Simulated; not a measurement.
Relaxed structure of THF on the (111) surface of InSb, one molecule per 76.2 Å² (the molecule's atoms stand last):

```xyz
29
Lattice="9.3831 0.0000 0.0000 -4.6915 8.1260 0.0000 0.0000 0.0000 26.5799" Properties=species:S:1:pos:R:3 pbc="T T T"
Sb    4.6915    0.0000    8.0000
Sb    2.3458    4.0630    8.0000
Sb    0.0000    0.0000    8.0000
Sb   -2.3458    4.0630    8.0000
In   -2.3458    6.7717    8.9577
In    0.0000    2.7087    8.9577
In    2.3458    6.7717    8.9577
In    4.6915    2.7087    8.9577
Sb    2.3396    6.7695   12.0198
Sb    4.6868    2.7032   12.0199
Sb   -2.3489    6.7711   12.0159
Sb   -0.0014    2.7096   12.0114
In   -0.0065    5.4157   12.7580
In    2.3408    1.3514   12.7657
In    4.6875    5.4143   12.7527
In    7.0376    1.3539   12.7511
C     1.2781    4.0660   18.2244
C     1.6914    3.6106   16.8191
C     0.8119    2.3724   16.6090
O     0.4877    1.8594   17.9146
C     1.0443    2.7257   18.9160
H     2.0394    4.6789   18.7232
H     0.3427    4.6428   18.1858
H     1.5343    4.3749   16.0464
H     2.7558    3.3353   16.8072
H     1.3202    1.5832   16.0282
H    -0.1275    2.6210   16.0851
H     1.9952    2.3036   19.2926
H     0.3328    2.7744   19.7524
```

These are results of DFT PBE, scalar-relativistic, plane waves, PAW, not measurements. Settings: cutoff 420 eV, Γ-centred mesh 3×3×1 on the computed 29-atom cell, Gaussian smearing of 0.10 eV; no spin polarisation. A dipole correction removes the field between periodic images along c.

The slab and the molecular layer are also computed alone at these places.

Q: How does the adsorption energy per molecule split into interaction and deformation?

A: E_ads = -0.037 eV: interaction of the rigid parts -0.032 eV, deformation of the slab 0.000 eV, deformation of the molecule with its lateral interactions -0.005 eV.

Q: How much charge moves across the plane at z = 14.40 Å, midway between slab and molecule?

A: No net charge (under 0.01 e); half the integral of |Δρ| is 0.03 e.

Q: How does the density difference (whole less rigid parts, positive where electrons gather), summed over the plane, run along c?

A: (z (Å), Δρ (e/Å)): (6.05, 0.000), (6.35, 0.000), (6.50, 0.000), (6.79, 0.000), (6.94, 0.000), (7.24, 0.000), (7.38, 0.000), (7.68, 0.000), (7.97, 0.000), (8.12, 0.000), (8.42, 0.000), (8.56, 0.000), (8.86, 0.000), (9.16, -0.001), (9.30, -0.001), (9.60, -0.001), (9.75, -0.001), (10.04, 0.000), (10.19, 0.000), (10.48, 0.000), (10.78, 0.001), (10.93, 0.001), (11.22, 0.000), (11.37, 0.000), (11.67, 0.000), (11.81, 0.001), (12.11, 0.000), (12.40, 0.000), (12.55, 0.000), (12.85, 0.000), (12.99, -0.001), (13.29, -0.002), (13.59, -0.001), (13.73, 0.000), (14.03, 0.003), (14.18, 0.004), (14.47, 0.007), (14.62, 0.007), (14.91, 0.008), (15.21, 0.007), (15.36, 0.005), (15.65, -0.001), (15.80, -0.004), (16.10, -0.007), (16.39, -0.004), (16.54, -0.003), (16.83, -0.002), (16.98, -0.002), (17.28, -0.001), (17.42, 0.000), (17.72, -0.002), (18.02, -0.004), (18.16, -0.003), (18.46, -0.001), (18.61, -0.001), (18.90, 0.000), (19.05, 0.000), (19.34, -0.001), (19.64, -0.001), (19.79, -0.001), (20.08, 0.000), (20.23, 0.000), (20.53, 0.000), (20.82, 0.000), (20.97, 0.000), (21.26, 0.000), (21.41, 0.000), (21.71, 0.000), (21.85, 0.000), (22.15, 0.000)

Wall time of the runs, where recorded: PBE single point (3 runs, 13 to 29 atoms), 11 to 68 s each on 4 threads; PBE cell relaxation (2 atoms), 53 s on one thread; PBE relaxation (4 runs, 13 to 29 atoms), 35 s to 28 min each on 4 threads. They ran on Arm Neoverse V1 or Intel Xeon Platinum 8488C (Sapphire Rapids). Launch command of the longest: `dft run input.yaml --threads 4 --pin off --max-ram 10240MiB --backend cpu --events-out ev --progress --plain --runs-dir out`. This isn't a like-for-like benchmark. The hosts were shared, and the program was a development build.
